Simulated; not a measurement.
## Single run: Ba$_{2}$SrIrO$_{6}$

The input file (plane waves):

```yaml
crystal:
  lattice:
    - [6.11384, 0.0, 0.0]
    - [3.012454, 5.320167, 0.0]
    - [3.012454, 1.756108, 5.021974]
  atoms:
    - { symbol: Ir, position: [0.5, 0.5, 0.5], spin: 2.0 }
    - { symbol: O, position: [0.7222, 0.7222, 0.2747] }
    - { symbol: O, position: [0.2747, 0.7222, 0.7222] }
    - { symbol: O, position: [0.7222, 0.2747, 0.7222] }
    - { symbol: O, position: [0.2778, 0.2778, 0.7253] }
    - { symbol: O, position: [0.2778, 0.7253, 0.2778] }
    - { symbol: O, position: [0.7253, 0.2778, 0.2778] }
    - { symbol: Ba, position: [0.2505, 0.2505, 0.2505] }
    - { symbol: Ba, position: [0.7495, 0.7495, 0.7495] }
    - { symbol: Sr, position: [0.0, 0.0, 0.0] }
  symmetry: { tolerance: 0.0003 }
kpoints:
  mp_grid: { grid: [4, 4, 4], shift: [0, 0, 0] }
scf:
  occupations: { method: fermi_dirac }
  max_iter: 60
hamiltonian:
  pseudopotentials: { kind: paw }
  xc: r2scan
basis:
  ecutwfc: 500
output:
  forces: true
  stress: true
  eigenvalues: true
```

The command:

```bash
dft run input.yaml --threads 1 --pin off --max-ram 2560MiB --backend cpu --events-out ev --progress --plain --runs-dir out
```

Origin of the cell: a database entry, scaled a little.

Output:

```
Error: inconsistent input (magnetization.spin_polarized): false but per-atom `spin:`, `per_species`, `initial_magnetization`, `magnetic_field`, or `spin_locking` is set
```

Task: What went wrong?

Result: It holds a moment without spin polarisation: `magnetization` left out; `crystal.atoms[0].spin` typed as 2.0. The input was rejected before any iteration.

The run behind this (10 atoms in its input) lasted 0.02 s of wall time on one thread of Intel Xeon Platinum 8488C (Sapphire Rapids). The host was shared with other jobs. The program was a development build.
